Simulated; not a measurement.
GeSe:

```
Se Ge
1.0
    10.79000    0.00000    0.00000
     0.00000    3.82000    0.00000
     0.00000    0.00000    4.38000
Se Ge
4 4
Cartesian
  1.5969 0.9550 2.2031
  6.9919 0.9550 4.3669
  3.7981 2.8650 0.0131
  9.1931 2.8650 2.1769
  9.4844 0.9550 0.4643
  4.0894 0.9550 1.7257
  6.7006 2.8650 2.6543
  1.3056 2.8650 3.9157
```

* Program: an electronic-structure code
* Task: relaxation of cell and atoms
* Functional: LDA
* Potentials or basis: built-in PAW
* Cutoff: 420 eV (not typed: the program's choice for these potentials)
* k mesh: 3 × 7 × 6
* Occupations: fermi-dirac, width 0.05 eV
* Spin: no spin polarisation

At the start: volume 22.57 Å³/atom.

Where does the relaxation end?

It ends after 7 steps and the volume is 21.37 Å³/atom (-5.3 %); space group Pnma (No. 62, to 0.05 Å).

Step by step:
| step | energy change (eV) | largest force (eV/Å) | volume (Å³) |
| --- | --- | --- | --- |
| 1 | 0.0000 | 0.1632 | 180.53 |
| 2 | -0.0633 | 0.0694 | 173.08 |
| 3 | -0.0656 | 0.0911 | 171.18 |
| 4 | -0.0720 | 0.0249 | 170.96 |
| 5 | -0.0722 | 0.0168 | 171.05 |
| 6 | -0.0726 | 0.0092 | 170.96 |
| 7 | -0.0707 | 0.0092 | 170.96 |

Final structure:
```
CELL_PARAMETERS angstrom
10.63310 0.00000 0.00000
0.00000 3.83061 0.00000
0.00000 0.00000 4.19729
ATOMIC_POSITIONS crystal
Se 0.14366 0.25000 0.49180
Se 0.64366 0.25000 0.00820
Se 0.35634 0.75000 0.99180
Se 0.85634 0.75000 0.50820
Ge 0.88069 0.25000 0.10506
Ge 0.38069 0.25000 0.39494
Ge 0.61931 0.75000 0.60506
Ge 0.11931 0.75000 0.89494
```

Caveat: the plane-wave basis is chosen anew once the cell has moved, so the energies of steps on either side of that aren't comparable; the PAW data sets come from PBE, with cores solved anew for the run's functional, which leaves a small shift of forces and pressure.

Time and hardware: the LDA cell relaxation behind this (8 atoms in its input) needed 58 s on 4 threads of Intel Xeon at 2.7 GHz, with a peak memory of 0.82 GiB. Command: `dft run input.yaml --threads 4 --pin off --max-ram 11264MiB --backend cpu --events-out ev --progress --plain --runs-dir out`. The host was shared, and the program was a development build.
